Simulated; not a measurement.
FeCu:

```
CELL_PARAMETERS angstrom
1.43827 -1.98793 0.00000
1.43827 1.98793 0.00000
0.00000 0.00000 4.13814
ATOMIC_POSITIONS crystal
Cu 0.50000 0.50000 0.50000
Fe 0.00000 0.00000 0.00000
```

The cell comes from a database or a generator and needn't be the stable form of this composition.

Base run:

* Program: an electronic-structure code
* Functional: PBE
* Potentials or basis: built-in PAW
* Cutoff: 420 eV (not typed: the program's choice for these potentials)
* k mesh: 11 × 11 × 7
* Occupations: fermi-dirac, width 0.05 eV
* Spin: no spin polarisation

Its results: band gap on the k mesh none (metal or under the smearing width); pressure -9.3 GPa.

**Question.** The run is repeated on the same cell with these changes: spin from no spin polarisation to collinear spin, antiferromagnetic start. What comes out?

**Answer.** Band gap on the k mesh none (metal or under the smearing width); pressure 1.0 GPa; net moment -2.56 μB per cell; site moments Cu -0.09; Fe -2.51 μB.

Time and hardware: of two timed runs behind this (PBE single point; inputs of 2 atoms), the shorter took 2.3 s of wall time and the longer 8.8 s, on 2 threads of Arm Neoverse V1. The hosts were shared, so the times are rough. The program was a development build.
